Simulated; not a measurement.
# YbCu4Au (F-43m): other levels of theory at one geometry

The task here is to estimate one member of a computed series from the others.

Computed with an electronic-structure code (DFT at several levels, plane waves, PAW, unless a step's input says otherwise).

2 further runs of the same task are left out: 2 that didn't finish. Runs told in other sessions of the task aren't counted.

## Starting point

It takes space group F-43m (No. 216, cubic). Conventional cell: a = 7.141 Å, b = 7.141 Å, c = 7.141 Å, α = 90.00°, β = 90.00°, γ = 90.00°. Au (site symmetry -43m) is surrounded by 12 Cu at 2.96 Å and 4 Yb at 3.09 Å. Cu (site symmetry 3m) has 6 Cu at 2.51 to 2.54 Å and 3 Au at 2.96 Å and 3 Yb at 2.96 Å in its first shell of neighbours. Yb (site symmetry -43m) has 12 Cu at 2.96 Å and 4 Au at 3.09 Å in its first shell of neighbours.

Coordinates:

```cif
data_structure
_symmetry_space_group_name_H-M 'F-43m'
_symmetry_Int_Tables_number 216
_cell_length_a 7.1407
_cell_length_b 7.1407
_cell_length_c 7.1407
_cell_angle_alpha 90.000
_cell_angle_beta 90.000
_cell_angle_gamma 90.000
_cell_volume 364.10
loop_
_atom_site_label
_atom_site_type_symbol
_atom_site_symmetry_multiplicity
_atom_site_Wyckoff_symbol
_atom_site_fract_x
_atom_site_fract_y
_atom_site_fract_z
_atom_site_occupancy
Au1 Au 4 d 0.25000 0.25000 0.75000 1
Cu1 Cu 16 e 0.37560 0.12440 0.12440 1
Yb1 Yb 4 a 0.00000 0.00000 0.00000 1
```

An earlier run at PBE left this cell at 15.171 Å³/atom and -0.01 GPa (8×8×8 mesh), metallic.

Levels to run: PBE+SOC; r²SCAN; PBEsol; LDA. Hardware: 4 threads of Arm Neoverse V2, shared host.

Set-up of the first run:

Contents of input.yaml:

```yaml
crystal:
  lattice:
    - [0.0, 3.5703601787, 3.5703601787]
    - [3.5703601787, 0.0, 3.5703601787]
    - [3.5703601787, 3.5703601787, 0.0]
  atoms:
    - { symbol: Au, position: [0.25, 0.25, 0.25] }
    - { symbol: Cu, position: [0.6243952872, 0.1268141384, 0.6243952872] }
    - { symbol: Cu, position: [0.6243952872, 0.6243952872, 0.1268141384] }
    - { symbol: Cu, position: [0.6243952872, 0.6243952872, 0.6243952872] }
    - { symbol: Cu, position: [0.1268141384, 0.6243952872, 0.6243952872] }
    - { symbol: Yb, position: [0.0, 0.0, 0.0] }
basis:
  ecutwfc: 420
  ecutrho_ratio: 4
kpoints:
  mp_grid: { grid: [8, 8, 8] }
hamiltonian:
  xc: pbe
scf:
  occupations: { method: gaussian, width: 0.05 }
output:
  forces: true
  stress: true
  eigenvalues: true
  populations: true
  hubbard: { sites: [{ species: Yb, l: f }] }
  dos: { projected: true, de: 0.02 }
  write_density: true
  write_potential: true
  elf: true
  volumetric_format: npy
magnetization:
  noncollinear: true
  spin_orbit: true
```

Started as:

```sh
$ dft run input.yaml --threads 4 --pin off --max-ram 7168MiB --backend cpu --events-out ev --progress --plain --runs-dir out
```

Among the steps run: PBE+SOC; r²SCAN; PBEsol; LDA.

One table of the session follows, with a row left open; its other results are not shown here.

```
  level  pressure (GPa)
    PBE             0.0
    LDA           -11.2
 PBEsol            -6.7
PBE+SOC            -0.7
 r²SCAN               ?
```

**Question.** Estimate the row for r²SCAN.

As computed: pressure (GPa): -4.4. In the column «pressure (GPa)» it lies between PBEsol (-6.7) and PBE+SOC (-0.7).

The pressure runs from -11.2 GPa (LDA) to 0.0 GPa (PBE); a negative pressure means that level wants a smaller cell, a positive one a larger cell. Total energies of different levels have different zeros and can't be compared.

Wall-clock times with 6 atoms in the input: LDA single point, 8.6 s; PBEsol single point, 8.6 s; r2SCAN single point, 23 s; PBE single point, 57 s; PBE single point with spin-orbit coupling, 92 s. They ran on 4 threads of Arm Neoverse V2. The times give a sense of scale, and aren't a controlled comparison. The machines were shared with other jobs. The program was a development build.
